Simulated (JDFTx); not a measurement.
# GaAs (Pmm2) in JDFTx: reference runs

How does GaAs come out in PBEsol? The cell is run as given.

Everything below comes from runs of JDFTx 1.7.0 (patched build). Logs are shortened: lines on timing, memory, paths and dates and some standing lists are left out, and cuts for length are marked. The log counts tension as positive stress, the text compression.

## Step 1: Starting point

Symmetry: Pmm2, No. 25, orthorhombic system. The conventional cell has a = 2.675 Å, b = 5.269 Å, c = 2.822 Å, α = 90.00°, β = 90.00°, γ = 90.00°. Around As (site symmetry mm2) lie 4 As at 2.68 to 2.82 Å and 2 Ga at 2.82 Å. Around Ga (site symmetry mm2) lie 4 Ga at 2.68 to 2.82 Å and 2 As at 2.82 Å.

Measurements of this composition are mostly on another form, of space group No. 216.

## Step 2: Single point, PBEsol

Input file GaAs.in:

```
lattice \
    5.0551364361     0.0000000000     0.0000000000 \
    0.0000000000     9.9578702397     0.0000000000 \
    0.0000000000     0.0000000000     5.3329960963
coords-type Lattice
ion As     0.0000000000     0.0000000000     0.0006130000 1
ion Ga     0.0000000000     0.5000000000     0.6493870000 1

ion-species pseudo/As.upf
ion-species pseudo/Ga.upf
elec-cutoff 42 336
elec-ex-corr gga-PBEsol
kpoint-folding 10 5 9
elec-smearing Fermi 0.0018374661
elec-n-bands 21
electronic-SCF nIterations 100 energyDiffThreshold 1e-09
electronic-minimize nIterations 30 energyDiffThreshold 1e-7
converge-empty-states yes
forces-output-coords Cartesian

dump-name run.$VAR
dump End Ecomponents EigStats BandEigs Kpoints Forces Stress
```

Potentials or basis: PseudoDojo-SR-PBEsol-0.4.1-standard with smoothed tails.

The run is started by

```sh
jdftx -c 1 -i GaAs.in -o GaAs.out
```

Log:

```text
*************** JDFTx 1.7.0 (patched build) ***************

Input parsed successfully to the following command list (including defaults):
[... the input with its defaults ...]

---------- Setting up symmetries ----------

Found 8 point-group symmetries of the bravais lattice
Found 4 space-group symmetries with basis
Applied RMS atom displacement 0 bohrs to make symmetries exact.

---------- Initializing the Grid ----------
R =
[      5.05514            0            0  ]
[            0      9.95787            0  ]
[            0            0        5.333  ]
unit cell volume = 268.454
G =
[    1.24293          0          0  ]
[          0   0.630977          0  ]
[          0          0    1.17817  ]
Minimum fftbox size, Smin = [  44  84  48  ]
Chosen fftbox size, S = [  48  84  48  ]

---------- Initializing tighter grid for wavefunction operations ----------
R =
[      5.05514            0            0  ]
[            0      9.95787            0  ]
[            0            0        5.333  ]
unit cell volume = 268.454
G =
[    1.24293          0          0  ]
[          0   0.630977          0  ]
[          0          0    1.17817  ]
Minimum fftbox size, Smin = [  32  60  32  ]
Chosen fftbox size, S = [  32  60  32  ]

---------- Exchange Correlation functional ----------
Initalized PBEsol GGA exchange.
Initalized PBEsol GGA correlation.

---------- Setting up pseudopotentials ----------
Width of ionic core gaussian charges (only for fluid interactions / plotting) set to 0

Reading pseudopotential file 'pseudo/As.upf':
  'As' pseudopotential, 'PBESOL' functional
  Generated using ONCVPSP code by D. R. Hamann
  15 valence electrons, 3 orbitals, 6 projectors, 1001 radial grid points, with lMax = 2
    3D    l: 2   occupation: 10.0   eigenvalue: -1.493596
    4S    l: 0   occupation:  2.0   eigenvalue: -0.532985
    4P    l: 1   occupation:  3.0   eigenvalue: -0.190970
  Core radius for overlap checks: 1.74 bohrs.

Reading pseudopotential file 'pseudo/Ga.upf':
  'Ga' pseudopotential, 'PBESOL' functional
  Generated using ONCVPSP code by D. R. Hamann
  13 valence electrons, 3 orbitals, 6 projectors, 1001 radial grid points, with lMax = 2
    3D    l: 2   occupation: 10.0   eigenvalue: -0.704192
    4S    l: 0   occupation:  2.0   eigenvalue: -0.329374
    4P    l: 1   occupation:  1.0   eigenvalue: -0.094479
  Core radius for overlap checks: 1.84 bohrs.

Initialized 2 species with 2 total atoms.

Folded 1 k-points by 10x5x9 to 450 k-points.

---------- Setting up k-points, bands, fillings ----------
Adding inversion symmetry to k-mesh for non-inversion-symmetric unit cell.
Reduced to 90 k-points under symmetry.
Computing the number of bands and number of electrons
Calculating initial fillings.
nElectrons:  28.000000   nBands: 21   nStates: 90

----- Setting up reduced wavefunction bases (one per k-point) -----
average nbasis = 3490.007 , ideal nbasis = 3490.105

---------- Setting up ewald sum ----------
Optimum gaussian width for ewald sums = 2.292778 bohr.
Real space sum over 1521 unit cells with max indices [  6  4  6  ]
Reciprocal space sum over 2057 terms with max indices [  5  8  5  ]

---------- Allocating electronic variables ----------
Initializing wave functions:  linear combination of atomic orbitals
Note: number of bands (21) exceeds available atomic orbitals (18)
As pseudo-atom occupations:   s ( 2 )  p ( 3 )  d ( 10 )
Ga pseudo-atom occupations:   s ( 2 )  p ( 1 )  d ( 10 )
	FillingsUpdate:  mu: +0.405972379  nElectrons: 28.000000
LCAOMinimize: Iter:   0  F: -163.0787771692198476  |grad|_K:  1.722e-04  alpha:  1.000e+00
	FillingsUpdate:  mu: +0.405614977  nElectrons: 28.000000
LCAOMinimize: Iter:   1  F: -163.0789489808943813  |grad|_K:  7.159e-05  alpha:  2.810e-01  linmin: -2.664e-03  cgtest:  7.750e-02
	FillingsUpdate:  mu: +0.405808689  nElectrons: 28.000000
LCAOMinimize: Iter:   2  F: -163.0790191009106422  |grad|_K:  8.359e-06  alpha:  6.698e-01  linmin: -6.114e-03  cgtest: -1.370e-01
	FillingsUpdate:  mu: +0.405780808  nElectrons: 28.000000
LCAOMinimize: Iter:   3  F: -163.0790195396953095  |grad|_K:  2.982e-06  alpha:  3.019e-01  linmin: -2.447e-04  cgtest: -1.151e-01
	FillingsUpdate:  mu: +0.405789588  nElectrons: 28.000000
LCAOMinimize: Iter:   4  F: -163.0790196453901046  |grad|_K:  3.038e-07  alpha:  5.974e-01  linmin:  7.331e-05  cgtest:  1.577e-01
LCAOMinimize: Encountered beta<0, resetting CG.
LCAOMinimize: Converged (|Delta F|<1.000000e-06 for 2 iters).

-------- Electronic minimization -----------
Will mix electronic density at each iteration.
	FillingsUpdate:  mu: +0.405789588  nElectrons: 28.000000
	FillingsUpdate:  mu: +0.395720910  nElectrons: 28.000000
SCF: Cycle:  0   F: -163.118395067977644   dF: -3.938e-02   |Residual|: 2.195e-02   |deigs|: 2.520e-01
	FillingsUpdate:  mu: +0.394908022  nElectrons: 28.000000
SCF: Cycle:  1   F: -163.119252548499560   dF: -8.575e-04   |Residual|: 1.141e-02   |deigs|: 5.950e-03
	FillingsUpdate:  mu: +0.394746078  nElectrons: 28.000000
SCF: Cycle:  2   F: -163.119302675222173   dF: -5.013e-05   |Residual|: 3.614e-03   |deigs|: 1.625e-03
	FillingsUpdate:  mu: +0.394787681  nElectrons: 28.000000
SCF: Cycle:  3   F: -163.119305936632372   dF: -3.261e-06   |Residual|: 9.878e-04   |deigs|: 2.623e-04
	FillingsUpdate:  mu: +0.394830914  nElectrons: 28.000000
SCF: Cycle:  4   F: -163.119307003400024   dF: -1.067e-06   |Residual|: 2.126e-04   |deigs|: 2.456e-04
	FillingsUpdate:  mu: +0.394845826  nElectrons: 28.000000
SCF: Cycle:  5   F: -163.119307232919539   dF: -2.295e-07   |Residual|: 7.804e-05   |deigs|: 8.860e-05
	FillingsUpdate:  mu: +0.394850809  nElectrons: 28.000000
SCF: Cycle:  6   F: -163.119307315323169   dF: -8.240e-08   |Residual|: 1.758e-05   |deigs|: 1.295e-04
	FillingsUpdate:  mu: +0.394851298  nElectrons: 28.000000
SCF: Cycle:  7   F: -163.119307338391394   dF: -2.307e-08   |Residual|: 5.111e-06   |deigs|: 6.265e-05
	FillingsUpdate:  mu: +0.394851592  nElectrons: 28.000000
SCF: Cycle:  8   F: -163.119307348983881   dF: -1.059e-08   |Residual|: 2.293e-06   |deigs|: 5.766e-05
	FillingsUpdate:  mu: +0.394851639  nElectrons: 28.000000
SCF: Cycle:  9   F: -163.119307351806242   dF: -2.822e-09   |Residual|: 9.612e-07   |deigs|: 3.142e-05
	FillingsUpdate:  mu: +0.394851664  nElectrons: 28.000000
SCF: Cycle: 10   F: -163.119307353435119   dF: -1.629e-09   |Residual|: 7.027e-07   |deigs|: 8.095e-05
	FillingsUpdate:  mu: +0.394851686  nElectrons: 28.000000
SCF: Cycle: 11   F: -163.119307353762565   dF: -3.274e-10   |Residual|: 2.329e-07   |deigs|: 5.131e-05
	FillingsUpdate:  mu: +0.394851685  nElectrons: 28.000000
SCF: Cycle: 12   F: -163.119307353998011   dF: -2.354e-10   |Residual|: 1.936e-07   |deigs|: 7.001e-05
SCF: Converged (|Delta E|<1.000000e-09 for 2 iters).

Setting wave functions to eigenvectors of Hamiltonian
Converging empty states (this may take a while): |deigs|: 2.417e-04

# Stress tensor in Cartesian coordinates [Eh/a0^3]:
[  0.000168752            0            0  ]
[            0  9.08863e-05            0  ]
[            0            0  9.65353e-05  ]

# Ionic positions in lattice coordinates:
ion As   0.000000000000000   0.000000000000000   0.000613000000000 1
ion Ga   0.000000000000000   0.500000000000000   0.649387000000000 1

# Forces in Cartesian coordinates:
force As   0.000000000000000   0.000000000000000  -0.001389291339601 1
force Ga   0.000000000000000   0.000000000000000   0.001392653263397 1

# Energy components:
   Eewald =     -109.4085050301876123
       EH =       48.9089780620737073
     Eloc =     -126.0143596678130251
      Enl =      -90.3533507151613122
      Exc =      -44.1893598814727540
 Exc_core =       19.1589421044105919
       KE =      138.7786402782695063
-------------------------------------
     Etot =     -163.1190148498808981
       TS =        0.0002925041171221
-------------------------------------
        F =     -163.1193073539980105

IonicMinimize: Iter:   0  F: -163.119307353998011  |grad|_K:  8.031e-04
IonicMinimize: None of the convergence criteria satisfied after 0 iterations.

#--- Lowdin population analysis ---
# oxidation-state As +0.096
# oxidation-state Ga -0.044

Dumping 'run.eigStats' ...
	eMin: -0.925719 at state 0 ( [ +0.000000 +0.000000 +0.000000 ] spin 0 )
	HOMO: +0.393562 at state 56 ( [ +0.300000 +0.400000 +0.111111 ] spin 0 )
	mu  : +0.394852
	LUMO: +0.396556 at state 89 ( [ +0.500000 +0.400000 +0.444444 ] spin 0 )
	eMax: +0.959334 at state 4 ( [ +0.000000 +0.000000 +0.444444 ] spin 0 )
	HOMO-LUMO gap: +0.002994
	Optical gap  : +0.026939 at state 49 ( [ +0.300000 +0.000000 +0.444444 ] spin 0 )
Done!
```

It took 85 s on 1 thread of AMD EPYC 9R45 (Zen 5), shared host; peak memory 0.33 GiB.

Results:

| Item | Value |
| --- | --- |
| Free energy | -4438.7025 eV |
| Pressure | -3.5 GPa |
| Largest force | 0.072 eV/Å |
| Band gap on the k mesh | none (metal or under the smearing width) |

Forces in eV/Å, atoms in the order of the input:
```
As   0.000  0.000 -0.071
Ga   0.000  0.000  0.072
```

Levels at points of the mesh, in eV from the Fermi level:
```csv
k point,band 12,band 13,band 14,band 15,band 16
"(0.00, 0.00, 0.00)",-7.67,-5.46,3.85,5.61,7.00
"(0.50, 0.00, 0.00)",-6.04,-3.06,-2.34,-1.62,3.54
```
